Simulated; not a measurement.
**TaNO at a changed volume — electric field gradients**

The cell is a COD entry, relaxed with PBE at fixed cell and then changed (volume scaled by 0.96, ions relaxed).

Space group P2_1/c (No. 14); a = 4.9226, b = 4.9817, c = 5.1297 Å, β = 99.80°.

```csv
site,Wyckoff,site symmetry,x,y,z
Ta,4e,1,0.2945,0.0457,0.2153
N,4e,1,0.4380,0.7561,0.4821
O,4e,1,0.0631,0.3287,0.3430
```

One atom of each set is listed.

All values are calculated (DFT, PBE, plane waves and PAW, scalar-relativistic, 420 eV cutoff, Γ-centred 6×6×6 k-points, Fermi–Dirac smearing 0.02 eV), not measured.

V_zz is the principal component of the electric field gradient with the largest magnitude, η = (V_xx − V_yy)/V_zz and C_Q = eQV_zz/h. ν_Q = 3|C_Q|/[2I(2I − 1)].

Ta-181: I = 7/2, Q = 3170 mb; N-14: I = 1, Q = 20.44 mb; ¹⁷O: I = 5/2, Q = -25.58 mb. Q values from Pyykkö, Mol. Phys. 116, 1328 (2018).

```csv
site,atoms,first shell,C_Q (MHz),η,ν_Q (MHz)
Ta,4,"3 O at 1.99–2.14 Å, 4 N at 2.03–2.12 Å",-1143,0.60,81.6
N,4,4 Ta at 2.03–2.12 Å,0.536,0.67,0.803
O,4,3 Ta at 1.99–2.14 Å,1.68,0.81,0.252
```

Without spin–orbit coupling the gradients at and beside Ta can be off by some per cent, at some sites by more. With these PAW files V_zz is typically within 2 to 3 % of all-electron values, but misses above 10 % occur on Ta. At this changed cell the PBE pressure is 15 GPa.

The relaxation (5 steps) took 45 s of wall time (2.9 min of CPU time) and 0.86 GiB at its peak, on 4 threads of Arm Neoverse V1 (aarch64; 8 cores open to the job, memory cap 8.0 GiB, no GPU), a shared host with a load of 0.6 a core.
